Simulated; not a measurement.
# ZrIr across functionals

```xyz
2
Lattice="3.3180 0.0000 0.0000 0.0000 3.3180 0.0000 0.0000 0.0000 3.3180" Properties=species:S:1:pos:R:3 pbc="T T T"
Zr    1.6590    1.6590    1.6590
Ir    0.0000    0.0000    0.0000
```

Atoms are numbered in the order listed.

The cell is COD entry 1523583, as deposited and not checked against the literature; nothing was relaxed.

Spin polarisation is left out, and whether a magnetic state lies lower isn't shown here.

No spin–orbit coupling, which matters for the heavy atoms here.

One fixed cell is solved with several functionals by all-electron LAPW, scalar-relativistically. A positive pressure means that the functional wants a larger cell.

Sampling and basis: a Γ-centred 12×12×12 k mesh, Fermi–Dirac smearing of 0.03 eV, basis error target 0.5 meV/atom, no spin polarisation.

Order the settings by the pressure that they give at this fixed cell, lowest first.
A. LDA
B. PBE
C. PBEsol
D. r²SCAN

A (-12.59 GPa), C (-8.72 GPa), D (-4.54 GPa), B (-2.28 GPa).

```tsv
setting	P (GPa)	lowest level at Γ above −25 eV, from the valence-band top or, without a gap, the Fermi level (eV)
PBE	-2.28	-8.14
LDA	-12.59	-8.15
PBEsol	-8.72	-8.17
r²SCAN	-4.54	-8.62
```

Time and hardware: 4 timed runs behind this (inputs of 2 atoms) needed 31 to 83 s of wall time each, on one thread (processor not recorded). The program was a development build.
